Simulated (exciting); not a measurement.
# TiSi: single point with RPBE

TiSi:

```
CELL_PARAMETERS angstrom
3.79895 0.00000 0.00000
0.00000 1.80670 2.13948
0.00000 -1.80670 2.13948
ATOMIC_POSITIONS crystal
Ti 0.00000 0.04484 0.04484
Si 0.50000 0.55666 0.55666
```

The cell comes from a database or a generator and needn't be the stable form of this composition.

```json
{"Program": "exciting sodium", "Task": "single point", "Functional": "RPBE", "Potentials or basis": "all-electron LAPW+lo, shipped species files, valence relativity iora*", "rgkmax": "9", "k mesh": "7 × 10 × 10", "Occupations": "gaussian, width 0.1 eV", "Spin": "no spin polarisation"}
```

The largest force is 0.050 eV/Å, the band gap on the k mesh is none (metal or under the smearing width) and the all electrons inside the program's atomic spheres are Ti 19.58; Si 11.73 (radii Ti 2.0, Si 2.0 bohr). The density of states at the Fermi level is 0.99 states/eV per cell.

Forces in eV/Å, atoms in the order of the input:
```
Ti   0.000  0.000  0.050
Si   0.000  0.000 -0.050
```

Levels at points of the mesh, in eV from the Fermi level:
| k point | band 4 | band 5 | band 6 | band 7 | band 8 | band 9 | band 10 | band 11 | band 12 | band 13 |
| --- | --- | --- | --- | --- | --- | --- | --- | --- | --- | --- |
| (0.00, 0.00, 0.00) | -32.62 | -11.64 | -2.33 | -1.60 | -1.04 | 1.67 | 2.41 | 2.89 | 5.19 | 6.05 |
| (0.00, 0.50, 0.00) | -32.64 | -7.57 | -6.25 | -2.77 | -0.82 | 1.79 | 2.35 | 4.24 | 4.86 | 5.32 |
| (0.00, 0.50, 0.50) | -33.01 | -5.79 | -3.80 | -1.35 | -1.23 | -0.79 | -0.21 | 3.01 | 3.17 | 4.12 |

Wall time 3.9 min on 1 thread of Intel(R) Xeon(R) 6975P-C (Granite Rapids), with other jobs on the host, peak memory 0.13 GiB.

Caveat: the log's total energy holds no entropy term; the free energy is that total less TS from the occupations.
